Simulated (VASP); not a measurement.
# EuS (Fm-3m) in VASP: further runs, part 2 of 3

VASP 6.6.1.

## 3. Relaxation of cell and atoms, revPBE+D3(BJ), collinear spin, ferromagnetic start

INCAR

```
  ALGO = Normal
  EDIFF = 1E-7
  EDIFFG = -0.01
  ENCUT = 600
  GGA = RE
  IBRION = 2
  ISIF = 3
  ISMEAR = -1
  ISPIN = 2
  IVDW = 12
  LASPH = True
  LCHARG = False
  LMAXMIX = 6
  LORBIT = 11
  LREAL = False
  LWAVE = False
  MAGMOM = 7 0
  NELM = 100
  NSW = 40
  PREC = Accurate
  SIGMA = 0.05
```

KPOINTS

```
k-points
0
Gamma
  8 8 8
```

POSCAR

```
EuS
1.0
    0.0000000000      2.9785000000      2.9785000000
    2.9785000000      0.0000000000      2.9785000000
    2.9785000000      2.9785000000      0.0000000000
Eu S
1 1
Direct
    0.0000000000      0.0000000000      0.0000000000
    0.5000000000      0.5000000000      0.5000000000
```

Potentials or basis: VASP PAW PBE potentials, release 64 (Eu, S).

Started as:

```sh
$ cat potpaw_PBE.64/Eu/POTCAR potpaw_PBE.64/S/POTCAR > POTCAR
$ mpirun -np 1 vasp_std > vasp.out
```

OUTCAR:

```text
EDIFF = 1E-7
   EDIFFG = -0.01
   ENCUT = 600
   GGA = RE
   IBRION = 2
   ISIF = 3
   ISMEAR = -1
   ISPIN = 2
   IVDW = 12
   LASPH = True
   LORBIT = 11
   LREAL = False
   NELM = 100
   NSW = 40
   PREC = Accurate
 IVDW          = 12

 ion  position               nearest neighbor table
   1  0.000  0.000  0.000-   2 2.98   2 2.98   2 2.98   2 2.98   2 2.98   2 2.98
   2  0.500  0.500  0.500-   1 2.98   1 2.98   1 2.98   1 2.98   1 2.98   1 2.98

  LATTYP: Found a face centered cubic cell.
 ALAT       =     5.9570000000

  Lattice vectors:

 A1 = (   0.0000000000,   2.9785000000,   2.9785000000)
 A2 = (   2.9785000000,   0.0000000000,   2.9785000000)
 A3 = (   2.9785000000,   2.9785000000,   0.0000000000)

Analysis of symmetry for initial positions (statically):
=====================================================================
 Subroutine PRICEL returns:
 Original cell was already a primitive cell.

 Routine SETGRP: Setting up the symmetry group for a
 face centered cubic supercell.

 Subroutine GETGRP returns: Found 48 space group operations
 (whereof 48 operations were pure point group operations)
 out of a pool of 48 trial point group operations.

The static configuration has the point symmetry O_h .

Analysis of symmetry for dynamics (positions and initial velocities):
=====================================================================
 Subroutine PRICEL returns:
 Original cell was already a primitive cell.

 Routine SETGRP: Setting up the symmetry group for a
 face centered cubic supercell.

 Subroutine GETGRP returns: Found 48 space group operations
 (whereof 48 operations were pure point group operations)
 out of a pool of 48 trial point group operations.

The dynamic configuration has the point symmetry O_h .

Analysis of structural, dynamic, and magnetic symmetry:
=====================================================================
 Subroutine PRICEL returns:
 Original cell was already a primitive cell.

 Routine SETGRP: Setting up the symmetry group for a
 face centered cubic supercell.

 Subroutine GETGRP returns: Found 48 space group operations
 (whereof 48 operations were pure point group operations)
 out of a pool of 48 trial point group operations.

The overall configuration has the point symmetry O_h .

 Subroutine INISYM returns: Found 48 space group operations
 (whereof 48 operations are pure point group operations),
 and found     1 'primitive' translations

----------------------------------------------------------------------------------------

                                     Primitive cell

  volume of cell :      52.8473

  direct lattice vectors                    reciprocal lattice vectors
     0.000000000  2.978500000  2.978500000    -0.167869733  0.167869733  0.167869733
     2.978500000  0.000000000  2.978500000     0.167869733 -0.167869733  0.167869733
     2.978500000  2.978500000  0.000000000     0.167869733  0.167869733 -0.167869733

  length of vectors
     4.212235096  4.212235096  4.212235096     0.290758907  0.290758907  0.290758907

  position of ions in fractional coordinates (direct lattice)
     0.000000000  0.000000000  0.000000000
[... 32 lines left out ...]

 Following reciprocal coordinates:
            Coordinates               Weight
  0.000000  0.000000  0.000000      1.000000
  0.125000  0.000000  0.000000      8.000000
  0.250000  0.000000  0.000000      8.000000
  0.375000  0.000000  0.000000      8.000000
  0.500000  0.000000  0.000000      4.000000
  0.125000  0.125000  0.000000      6.000000
[... 16 lines left out ...]
  0.500000  0.250000  0.125000     48.000000
 -0.375000  0.250000  0.125000     24.000000
 [... further k-points ...]
   k-points           NKPTS =     29   k-points in BZ     NKDIM =     29   number of bands    NBANDS=     19
   number of dos      NEDOS =    301   number of ions     NIONS =      2
   total plane-waves  NPLWV =  46656
   dimension x,y,z NGX =    36 NGY =   36 NGZ =   36
   dimension x,y,z NGXF=    72 NGYF=   72 NGZF=   72
   ions per type =               1   1
   NGX,Y,Z   is equivalent  to a cutoff of  14.21, 14.21, 14.21 a.u.
   NGXF,Y,Z  is equivalent  to a cutoff of  28.42, 28.42, 28.42 a.u.
 SYSTEM =  unknown system
   PREC   = accura    normal or accurate (medium, high low for compatibility)
   ISTART =      0    job   : 0-new  1-cont  2-samecut
   ICHARG =      2    charge: 1-file 2-atom 10-const
   ISPIN  =      2    spin polarized calculation?
   LNONCOLLINEAR =      F non collinear calculations
   LSORBIT =      F    spin-orbit coupling
   LASPH  =      T    aspherical Exc in radial PAW
   ENCUT  =  600.0 eV  44.10 Ry    6.64 a.u.   8.41  8.41  8.41*2*pi/ulx,y,z
   NELM   =    100;   NELMIN=  2; NELMDL= -5     # of ELM steps
   EDIFF  = 0.1E-06   stopping-criterion for ELM
   LREAL  =      F    real-space projection
   EDIFFG = -.1E-01   stopping-criterion for IOM
   NSW    =     40    number of steps for IOM
   IBRION =      2    ionic relax: 0-MD 1-quasi-New 2-CG
   NFREE  =      1    steps in history (QN), initial steepest desc. (CG)
   ISIF   =      3    stress and relaxation
   ISYM   =      2    0-nonsym 1-usesym 2-fastsym
   POTIM  = 0.5000    time-step for ionic-motion
   TEBEG  =    0.0;   TEEND  =   0.0 temperature during run
   PSTRESS=    0.0 pullay stress
   NELECT =      23.0000    total number of electrons
   NUPDOWN=      -1.0000    fix difference up-down
   EMIN   =  10.00;   EMAX   =-10.00  energy-range for DOS
   EFERMI =   0.00;   METHOD = LEGACY
   ISMEAR =    -1;   SIGMA  =   0.05  broadening in eV -4-tet -1-fermi 0-gaus
   EFERMI_NEDOS =   21; number of points for ismear=-14 and -15
   IALGO  =     38    algorithm
   IMIX   =      4    mixing-type and parameters
     AMIX     =   0.40;   BMIX     =  1.00
     AMIX_MAG =   1.60;   BMIX_MAG =  1.00
  volume/ion in A,a.u.               =      26.42       178.32
  Fermi-wavevector in a.u.,A,eV,Ry     =   1.240633  2.344456 20.941667  1.539169
  Thomas-Fermi vector in A             =   2.375065
   LORBIT       =     11    0 simple, 1 ext, 2 COOP (PROOUT), +10 PAW based schemes
   GGA     = RE    functional components
   LHFCALC =     F    Hartree Fock is set to
   AEXX    =    0.0000 exact exchange contribution
   IVDW    =    12    specifies the selected vdW correction
   LEPSILON=     F    determine dielectric tensor
   LRPA    =     F    only Hartree local field effects (RPA)
 conjugate gradient relaxation of ions
 spin polarized calculation
  energy-cutoff  :      600.00
  volume of cell :       52.85
 maximum number of plane-waves:      1807
 NGX is ok and might be reduce to    36
   NGX = 17   NGY = 17   NGZ = 17

--------------------------------------- Ionic step        1  -------------------------------------------

 number of electron      22.9999997 magnetization       6.9869034

 Free energy of the ion-electron system (eV)
  ---------------------------------------------------
  ext. energy  EPLUGINS =         0.00000000
  ---------------------------------------------------
  free energy    TOTEN  =       -19.41374845 eV

  energy without entropy =      -19.40401682  energy(sigma->0) =      -19.40888263

 E-fermi :   4.4295     XC(G=0):  -9.5001

 val. band max:        4.3591227514   @ k =   0.1250   0.1250   0.0000
 cond. band min:       4.4557073391   @ k =   0.0000   0.0000   0.0000
 fundamental gap:      0.0965845876
 Fermi energy:         4.4294877368

 spin component 1

 k-point     1 :       0.0000    0.0000    0.0000
  band No.  band energies     occupation
      1     -37.1528      1.00000
      2     -15.8593      1.00000
      3     -15.8593      1.00000
      4     -15.8593      1.00000
      5      -9.0917      1.00000
      6       1.6054      1.00000
[... 1130 lines left out ...]
--------------------------------------- Ionic step        3  -------------------------------------------

 number of electron      22.9999999 magnetization      -6.9550265

 Free energy of the ion-electron system (eV)
  ---------------------------------------------------
  ext. energy  EPLUGINS =         0.00000000
  ---------------------------------------------------
  free energy    TOTEN  =       -19.35523036 eV

  energy without entropy =      -19.34399076  energy(sigma->0) =      -19.34961056

 E-fermi :   5.0929     XC(G=0): -10.0665

 val. band max:        5.0779623088   @ k =   0.1250   0.1250   0.0000
 cond. band min:       5.1813553012   @ k =   0.5000   0.3750   0.0000
 fundamental gap:      0.1033929925
 Fermi energy:         5.0929389721

 spin component 1

 k-point     1 :       0.0000    0.0000    0.0000
  band No.  band energies     occupation
      1     -33.2419      1.00000
      2     -12.7592      1.00000
      3     -12.7592      1.00000
      4     -12.7592      1.00000
      5      -8.6938      1.00000
      6       2.4150      1.00000
[... 1084 lines left out ...]
  FREE ENERGIE OF THE ION-ELECTRON SYSTEM (eV)
  ---------------------------------------------------
  free  energy   TOTEN  =       -20.7031663037 eV

  energy  without entropy=      -20.6919267062  energy(sigma->0) =      -20.69754650

 reached required accuracy - stopping structural energy minimisation

 total charge

# of ion       s       p       d       f       tot
--------------------------------------------------
    1        2.034   5.778   0.382   6.607  14.801
    2        1.320   2.476   0.000   0.000   3.796
--------------------------------------------------
tot          3.354   8.254   0.382   6.607  18.597

 magnetization (x)

# of ion       s       p       d       f       tot
--------------------------------------------------
    1        0.015   0.113  -0.112  -6.565  -6.550
    2        0.009   0.076   0.000   0.000   0.084
--------------------------------------------------
tot          0.023   0.189  -0.112  -6.565  -6.466
```

It took 5.4 min on 1 thread of Intel Xeon Platinum 8488C (Sapphire Rapids), shared host; peak memory 0.31 GiB.

What came out:

```
Free energy                                           : -20.7032 eV
Relaxed volume                                        : 23.62 Å³/atom
Relaxed cell                                          : a = 4.057 Å, b = 4.057 Å, c = 4.057 Å, α = 60.00°, β = 60.00°, γ = 60.00°
Space group after relaxing (to 0.05 Å)                : Fm-3m (No. 225)
Energy gained by relaxing                             : 48.5 meV/atom
Ionic steps                                           : 3
Pressure after relaxing                               : 0.0 GPa
Band gap on the k mesh                                : none (metal or under the smearing width)
Net moment                                            : -6.96 μB per cell
Site moments                                          : Eu -6.55; S +0.08 μB
Valence electrons inside the program's atomic spheres : Eu 14.80; S 3.80
Dispersion energy per atom                            : -0.674 eV
```

Step by step:
```
step  energy change (eV)  largest force (eV/Å)  pressure (GPa)  volume (Å³)
   1              0.0000                0.0000           -5.00        52.85
   2             -0.0963                0.0000            0.57        46.79
   3             -0.0971                0.0000            0.01        47.23
```

Final structure:
```yaml
crystal:
  lattice:
    - [0.00000, 2.86907, 2.86907]
    - [2.86907, 0.00000, 2.86907]
    - [2.86907, 2.86907, 0.00000]
  atoms:
    - { symbol: Eu, position: [0.00000, 0.00000, 0.00000] }
    - { symbol: S, position: [0.50000, 0.50000, 0.50000] }
```

Caveat: the PAW data sets were made with another functional, which shifts forces and pressure a little; spin-orbit coupling is left out, which moves the levels of the heavy elements; the volume moved by -11 % from the deposited cell, more than functionals usually miss; a cell with one magnetic atom can't hold antiferromagnetic order, which such compounds often take; without U or exact exchange the f levels are misplaced, which can close gaps and shift moments and volumes; pairwise dispersion overbinds metals, which lowers pressure and volume.

[end of part 2 of 3]
